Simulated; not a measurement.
Relaxed free-standing sheet of SnS₂:

```xyz
3
Lattice="3.6646 0.0000 0.0000 -1.8323 3.1737 0.0000 0.0000 0.0000 31.9155" Properties=species:S:1:pos:R:3 pbc="T T F"
S     0.0000    0.0000   14.4741
Sn    0.0000    2.1158   15.9582
S     1.8323    1.0579   17.4424
```

Computed with DFT PBE+D3(BJ), scalar-relativistic, plane waves, PAW. Plane waves to 420 eV, a k mesh through Γ of 9×9×1 on the computed 3-atom cell and Gaussian smearing (0.02 eV); no spin polarisation. The sheet is isolated along c (Coulomb cut-off).

```yaml
Band_gap_on_the_sampled_k_points: 1.57 eV
Least_direct_gap: 1.83 eV
Ionisation_potential_from_the_Kohn-Sham_band_edge: 6.76 eV
Electron_affinity_from_the_Kohn-Sham_band_edge: 5.19 eV
Bader_charges_e: S1 -0.78, Sn2 1.56, S3 -0.78
```

Path Γ–M–K–Γ, 16 steps a segment; levels in eV from the Fermi level, bands counted among those of the PAW valence electrons:

```csv
k (1/Å),point,band 11,band 12,band 13,band 14,band 15,band 16
0.000,Γ,-1.28,-0.90,-0.90,1.62,3.05,4.65
0.062,,-1.32,-0.94,-0.89,1.67,3.11,4.62
0.124,,-1.42,-1.07,-0.85,1.81,3.29,4.54
0.186,,-1.55,-1.27,-0.83,1.97,3.52,4.49
0.247,,-1.60,-1.52,-0.81,2.10,3.72,4.55
0.309,,-1.79,-1.56,-0.81,2.14,3.85,4.76
0.371,,-2.04,-1.52,-0.83,2.09,3.95,5.02
0.433,,-2.20,-1.47,-0.85,1.96,4.04,5.25
0.495,,-2.36,-1.43,-0.88,1.78,4.11,5.38
0.557,,-2.50,-1.39,-0.92,1.59,4.15,5.42
0.619,,-2.63,-1.36,-0.95,1.39,4.14,5.41
0.680,,-2.75,-1.33,-0.99,1.21,4.12,5.37
0.742,,-2.84,-1.32,-1.02,1.05,4.08,5.35
0.804,,-2.87,-1.32,-1.04,0.93,4.03,5.34
0.866,,-2.86,-1.32,-1.06,0.83,4.00,5.37
0.928,,-2.84,-1.32,-1.07,0.78,3.98,5.42
0.990,M,-2.84,-1.33,-1.07,0.76,3.97,5.50
1.026,,-2.84,-1.32,-1.09,0.78,3.99,5.50
1.061,,-2.85,-1.32,-1.13,0.83,4.05,5.53
1.097,,-2.87,-1.31,-1.19,0.92,4.16,5.56
1.133,,-2.89,-1.30,-1.26,1.02,4.30,5.59
1.169,,-2.93,-1.34,-1.29,1.15,4.46,5.58
1.204,,-2.98,-1.41,-1.29,1.27,4.64,5.50
1.240,,-3.05,-1.48,-1.28,1.40,4.81,5.43
1.276,,-3.13,-1.54,-1.28,1.51,4.97,5.36
1.311,,-3.23,-1.58,-1.29,1.61,5.11,5.31
1.347,,-3.34,-1.60,-1.30,1.69,5.21,5.27
1.383,,-3.46,-1.60,-1.31,1.75,5.24,5.28
1.419,,-3.59,-1.59,-1.33,1.79,5.23,5.33
1.454,,-3.71,-1.57,-1.36,1.82,5.24,5.35
1.490,,-3.82,-1.54,-1.39,1.84,5.25,5.35
1.526,,-3.91,-1.51,-1.43,1.84,5.28,5.34
1.561,K,-3.94,-1.47,-1.47,1.84,5.31,5.31
1.633,,-3.83,-1.56,-1.38,1.84,5.22,5.39
1.704,,-3.61,-1.66,-1.28,1.85,5.10,5.47
1.776,,-3.36,-1.75,-1.21,1.86,4.99,5.53
1.847,,-3.10,-1.82,-1.15,1.89,4.90,5.56
1.919,,-2.83,-1.85,-1.11,1.92,4.85,5.53
1.990,,-2.57,-1.83,-1.10,1.97,4.82,5.45
2.062,,-2.31,-1.75,-1.12,2.02,4.81,5.30
2.133,,-2.08,-1.62,-1.16,2.08,4.77,5.12
2.204,,-1.88,-1.47,-1.20,2.14,4.66,4.90
2.276,,-1.72,-1.30,-1.24,2.20,4.47,4.70
2.347,,-1.62,-1.24,-1.15,2.22,4.24,4.52
2.419,,-1.59,-1.20,-1.03,2.17,3.97,4.43
2.490,,-1.60,-1.12,-0.94,2.04,3.67,4.43
2.562,,-1.52,-1.04,-0.89,1.86,3.37,4.51
2.633,,-1.34,-0.95,-0.89,1.69,3.14,4.61
2.704,Γ,-1.28,-0.90,-0.90,1.62,3.05,4.65
```

The PBE+D3(BJ) single point behind this (3 atoms in its input) needed 98 s (wall time) on one thread (processor not recorded). Launch command: `dft run input.yaml --threads 1 --pin off --max-ram 3072MiB --backend cpu --events-out ev --progress --plain --runs-dir out`. The program was a development build.
